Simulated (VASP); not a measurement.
# HfH2 (I4/mmm) in VASP: a series of runs

The runs below take HfH2 through single point, with PBEsol.

Everything below comes from runs of VASP 6.6.1. Logs are shortened: lines on timing, memory, paths and dates and some standing lists are left out, and cuts for length are marked.

### Step 1. Starting point

It takes space group I4/mmm (No. 139, tetragonal). The conventional cell has a = 3.478 Å, b = 3.478 Å, c = 4.361 Å, α = 90.00°, β = 90.00°, γ = 90.00°. Around Hf (site symmetry 4/mmm) lie 8 H at 2.05 Å. Around H (site symmetry -4m2) lie 4 Hf at 2.05 Å and 2 H at 2.18 Å.

### Step 2. Single point, PBEsol

INCAR

```
PREC = Accurate
ENCUT = 460
EDIFF = 1E-5
ISMEAR = 1
SIGMA = 0.15
LREAL = False
LASPH = True
NELM = 100
ALGO = Normal
ISIF = 2
LWAVE = False
LCHARG = False
GGA = PS
NBANDS = 13
ADDGRID = False
```

KPOINTS

```
Automatic mesh
0
Gamma
  10 10 10
```

POSCAR

```
HfH2
1.0
   -1.7390000000      1.7390000000      2.1805000000
    1.7390000000     -1.7390000000      2.1805000000
    1.7390000000      1.7390000000     -2.1805000000
Hf H
1 2
Direct
    0.0000000000      0.0000000000      0.0000000000
    0.2500000000      0.7500000000      0.5000000000
    0.7500000000      0.2500000000      0.5000000000
```

Potentials or basis: VASP PAW PBE potentials, release 64 (Hf_pv, H_s).

Started as:

```
> cat potpaw_PBE.64/Hf_pv/POTCAR potpaw_PBE.64/H_s/POTCAR > POTCAR
> mpirun -np 1 vasp_std > vasp.out
```

OUTCAR:

```text
PREC = Accurate
   ENCUT = 460
   EDIFF = 1E-5
   ISMEAR = 1
   LREAL = False
   LASPH = True
   NELM = 100
   ISIF = 2
   GGA = PS

 Found    102 irreducible k-points:

 Following reciprocal coordinates:
            Coordinates               Weight
  0.000000  0.000000  0.000000      1.000000
  0.100000 -0.000000  0.000000      8.000000
  0.200000 -0.000000  0.000000      8.000000
  0.300000 -0.000000  0.000000      8.000000
  0.400000  0.000000  0.000000      8.000000
  0.500000  0.000000  0.000000      4.000000
   k-points           NKPTS =    102   k-points in BZ     NKDIM =    102   number of bands    NBANDS=     13
   number of dos      NEDOS =    301   number of ions     NIONS =      3
   total plane-waves  NPLWV =  13824
   dimension x,y,z NGX =    24 NGY =   24 NGZ =   24
   dimension x,y,z NGXF=    48 NGYF=   48 NGZF=   48
   ions per type =               1   2
   NGX,Y,Z   is equivalent  to a cutoff of  12.14, 12.14, 12.14 a.u.
   NGXF,Y,Z  is equivalent  to a cutoff of  24.28, 24.28, 24.28 a.u.
 SYSTEM =  unknown system
   PREC   = accura    normal or accurate (medium, high low for compatibility)
   ISTART =      0    job   : 0-new  1-cont  2-samecut
   ICHARG =      2    charge: 1-file 2-atom 10-const
   ISPIN  =      1    spin polarized calculation?
   LNONCOLLINEAR =      F non collinear calculations
   LSORBIT =      F    spin-orbit coupling
   LASPH  =      T    aspherical Exc in radial PAW
   ENCUT  =  460.0 eV  33.81 Ry    5.81 a.u.   5.75  5.75  5.75*2*pi/ulx,y,z
   NELM   =    100;   NELMIN=  2; NELMDL= -5     # of ELM steps
   EDIFF  = 0.1E-04   stopping-criterion for ELM
   LREAL  =      F    real-space projection
   EDIFFG = 0.1E-03   stopping-criterion for IOM
   NSW    =      0    number of steps for IOM
   IBRION =     -1    ionic relax: 0-MD 1-quasi-New 2-CG
   NFREE  =      0    steps in history (QN), initial steepest desc. (CG)
   ISIF   =      2    stress and relaxation
   ISYM   =      2    0-nonsym 1-usesym 2-fastsym
   POTIM  = 0.5000    time-step for ionic-motion
   TEBEG  =    0.0;   TEEND  =   0.0 temperature during run
   PSTRESS=    0.0 pullay stress
   NELECT =      12.0000    total number of electrons
   NUPDOWN=      -1.0000    fix difference up-down
   EMIN   =  10.00;   EMAX   =-10.00  energy-range for DOS
   EFERMI =   0.00;   METHOD = LEGACY
   ISMEAR =     1;   SIGMA  =   0.15  broadening in eV -4-tet -1-fermi 0-gaus
   EFERMI_NEDOS =   21; number of points for ismear=-14 and -15
   IALGO  =     38    algorithm
   IMIX   =      4    mixing-type and parameters
     AMIX     =   0.40;   BMIX     =  1.00
     AMIX_MAG =   1.60;   BMIX_MAG =  1.00
  volume/ion in A,a.u.               =       8.79        59.33
  Fermi-wavevector in a.u.,A,eV,Ry     =   1.259109  2.379372 21.570088  1.585357
  Thomas-Fermi vector in A             =   2.392686
   LORBIT       =      0    0 simple, 1 ext, 2 COOP (PROOUT), +10 PAW based schemes
   GGA     = PS    functional components
   LHFCALC =     F    Hartree Fock is set to
   AEXX    =    0.0000 exact exchange contribution
   IVDW    =     0    specifies the selected vdW correction
   LEPSILON=     F    determine dielectric tensor
   LRPA    =     F    only Hartree local field effects (RPA)
 non-spin polarized calculation
 Methfessel and Paxton  Order N= 1 SIGMA  =   0.15
  energy-cutoff  :      460.00
  volume of cell :       26.38
 maximum number of plane-waves:       604
   NGX = 11   NGY = 11   NGZ = 11

 number of electron      11.9999999 magnetization

 Free energy of the ion-electron system (eV)
  ---------------------------------------------------
  ext. energy  EPLUGINS =         0.00000000
  ---------------------------------------------------
  free energy    TOTEN  =       -18.83985147 eV

  energy without entropy =      -18.84077925  energy(sigma->0) =      -18.84016073

 E-fermi :   5.2135     XC(G=0): -11.5322

 val. band max:        5.1964789678   @ k =  -0.2000   0.1000  -0.0000
 cond. band min:       5.2431761428   @ k =  -0.2000   0.2000   0.0000
 fundamental gap:      0.0466971749
 Fermi energy:         5.2134950217

 k-point     1 :       0.0000    0.0000    0.0000
  band No.  band energies     occupation
      1     -25.7095      2.00000
      2     -25.7095      2.00000
      3     -25.6500      2.00000
      4      -6.0365      2.00000
      5       3.9784      2.00000
      6       4.7444      2.00009
      7       4.7444      2.00009
      8       5.5282     -0.01151
      9       7.0715     -0.00000
     10       8.4103      0.00000
     11      16.6108      0.00000
     12      17.0553      0.00000
     13      17.0553      0.00000

 k-point     2 :       0.1000   -0.0000    0.0000
  band No.  band energies     occupation
      1     -25.7538      2.00000
      2     -25.7205      2.00000
      3     -25.6661      2.00000
      4      -5.7628      2.00000
      5       2.5277      2.00000
      6       4.8603      2.00432
      7       5.3105      0.12029
      8       6.8627     -0.00000
      9       7.0038     -0.00000
     10       8.2315      0.00000
     11      15.1815      0.00000
     12      17.6377      0.00000
     13      17.6617      0.00000
[... 33 lines left out ...]
 k-point     5 :       0.4000    0.0000    0.0000
  band No.  band energies     occupation
      1     -26.2054      2.00000
      2     -25.8134      2.00000
      3     -25.7012      2.00000
      4      -3.3517      2.00000
      5      -0.0403      2.00000
      6       4.5112      2.00000
      7       5.8418     -0.00000
      8       8.6519      0.00000
      9       9.3088      0.00000
     10      10.0101      0.00000
     11      12.2961      0.00000
     12      16.0087      0.00000
     13      17.4210      0.00000

 k-point     6 :       0.5000    0.0000    0.0000
  band No.  band energies     occupation
      1     -26.2568      2.00000
      2     -25.8242      2.00000
      3     -25.7043      2.00000
      4      -3.1421      2.00000
      5       0.0430      2.00000
      6       4.4054      2.00000
      7       5.7753     -0.00000
      8       9.0025      0.00000
      9       9.7846      0.00000
     10      10.0340      0.00000
     11      11.4885      0.00000
     12      16.3007      0.00000
     13      17.0266      0.00000

 [... further k-points ...]

------------------------ aborting loop because EDIFF is reached ----------------------------------------

  FORCE on cell =-STRESS in cart. coord.  units (eV):
  Direction    XX          YY          ZZ          XY          YZ          ZX
  --------------------------------------------------------------------------------------
  -------------------------------------------------------------------------------------
  Total       -0.8780220     -0.8780220     -1.0029803      0.0000000     -0.0000000     -0.0000000
  in kB      -53.3335771    -53.3335771    -60.9239064      0.0000000     -0.0000000     -0.0000000
  external PRESSURE =     -55.8636868 kB  Pullay stress =       0.0000000 kB

 VOLUME and BASIS-vectors are now :
 -----------------------------------------------------------------------------
  energy-cutoff  :      460.00
  volume of cell :       26.38
      direct lattice vectors                 reciprocal lattice vectors
    -1.739000000  1.739000000  2.180500000     0.000000000  0.287521564  0.229305205
     1.739000000 -1.739000000  2.180500000     0.287521564  0.000000000  0.229305205
     1.739000000  1.739000000 -2.180500000     0.287521564  0.287521564  0.000000000

 POSITION                                       TOTAL-FORCE (eV/Angst)
 -----------------------------------------------------------------------------------
      0.00000      0.00000      0.00000        -0.000000      0.000000      0.000000
      1.73900     -0.00000      1.09025        -0.000000      0.000000      0.000000
     -0.00000      1.73900      1.09025         0.000000     -0.000000     -0.000000
 -----------------------------------------------------------------------------------
    total drift:                                0.000000      0.000000      0.000000

  FREE ENERGIE OF THE ION-ELECTRON SYSTEM (eV)
  ---------------------------------------------------
  free  energy   TOTEN  =       -18.8398514728 eV

  energy  without entropy=      -18.8407792465  energy(sigma->0) =      -18.84016073
```

stdout:

```text
POSCAR found type information on POSCAR HfH
 POSCAR found :  2 types and       3 ions
 scaLAPACK will be used
 -----------------------------------------------------------------------------
|                                                                             |
|                                                                             |
|     You enforced a specific xc type in the INCAR file but a different       |
|     I HOPE YOU KNOW WHAT YOU ARE DOING!                                     |
|                                                                             |
 -----------------------------------------------------------------------------

 LDA part: xc-table for (Slater+PW92), standard interpolation
 POSCAR, INCAR and KPOINTS ok, starting setup
 FFT: planning ... GRIDC
 FFT: planning ... GRID_SOFT
 FFT: planning ... GRID
 WAVECAR not read
 entering main loop
```

Run time: 7.5 s. Hardware: 1 thread of Intel Xeon 6975P-C (Granite Rapids), shared host; peak memory 0.15 GiB.

These settings aren't checked as converged: the numbers below hold their error.

Results:

* Free energy: -18.8399 eV
* Pressure: -5.6 GPa
* Band gap on the k mesh: none (metal or under the smearing width)

Caveat: the PAW data sets were made with another functional, which shifts forces and pressure a little.

### Step 3. Single point, PBEsol

INCAR: that of step 2 with these lines changed.

```diff
@@ -2,3 +2,3 @@
 ENCUT = 460
-EDIFF = 1E-5
+EDIFF = 1E-6
 ISMEAR = 1
@@ -14,2 +14,2 @@
 NBANDS = 13
-ADDGRID = False
+ADDGRID = True
```

KPOINTS is that of step 2.

POSCAR is that of step 2.

Potentials or basis: VASP PAW PBE potentials, release 64 (Hf_pv, H_s).

Started as:

```
> cat potpaw_PBE.64/Hf_pv/POTCAR potpaw_PBE.64/H_s/POTCAR > POTCAR
> mpirun -np 1 vasp_std > vasp.out
```

It took 10 s on 1 thread of Intel Xeon 6975P-C (Granite Rapids), shared host; peak memory 0.23 GiB.

The run converged, but some of its settings lie outside the range that counts as converged, so its numbers aren't taken as properties of the crystal.

What came out:

```
Free energy            : -18.8399 eV
Pressure               : -5.6 GPa
Band gap on the k mesh : none (metal or under the smearing width)
```

Caveat: the PAW data sets were made with another functional, which shifts forces and pressure a little.

### Step 4. Single point, PBEsol

INCAR: that of step 3 with these lines changed.

```diff
@@ -6,3 +6,3 @@
 LREAL = False
-LASPH = True
+LASPH = False
 NELM = 100
@@ -14,2 +14,2 @@
 NBANDS = 13
-ADDGRID = True
+ADDGRID = False
```

KPOINTS is that of step 3.

POSCAR is that of step 3.

Started as:

```
> cat potpaw_PBE.64/Hf_pv/POTCAR potpaw_PBE.64/H_s/POTCAR > POTCAR
> mpirun -np 1 vasp_std > vasp.out
```

It took 7.7 s on 1 thread of Intel Xeon 6975P-C (Granite Rapids), shared host; peak memory 0.16 GiB.

These settings aren't checked as converged: the numbers below hold their error.

Results:

```yaml
Free_energy: -18.8395 eV
Pressure: -5.6 GPa
Band_gap_on_the_k_mesh: none (metal or under the smearing width)
```

Caveat: the PAW data sets were made with another functional, which shifts forces and pressure a little.

### Step 5. Single point, PBEsol

INCAR

```
PREC = Normal
ENCUT = 460
EDIFF = 1E-4
ISMEAR = 1
SIGMA = 0.15
LREAL = Auto
LASPH = True
NELM = 100
ALGO = Normal
ISIF = 2
LWAVE = False
LCHARG = False
GGA = PS
NBANDS = 13
ADDGRID = False
```

KPOINTS is that of step 4.

POSCAR is that of step 4.

Started as:

```
> cat potpaw_PBE.64/Hf_pv/POTCAR potpaw_PBE.64/H_s/POTCAR > POTCAR
> mpirun -np 1 vasp_std > vasp.out
```

Wall time 10 s (1 thread of Intel Xeon 6975P-C (Granite Rapids), shared host); peak memory 0.13 GiB.

The run converged, but some of its settings lie outside the range that counts as converged, so its numbers aren't taken as properties of the crystal.

Results:

* Free energy: -18.8401 eV
* Pressure: -5.6 GPa
* Band gap on the k mesh: none (metal or under the smearing width)

Caveat: the PAW data sets were made with another functional, which shifts forces and pressure a little.

### Step 6. The reference run

An earlier run on the cell as given: functional PBE; potentials or basis VASP PAW PBE potentials, release 64 (Hf_pv, H); cutoff 520 eV; k mesh 11 × 11 × 11; occupations fermi-dirac, width 0.05 eV; no spin polarisation.

- Pressure: -1.3 GPa
- Band gap on the k mesh: none (metal or under the smearing width)
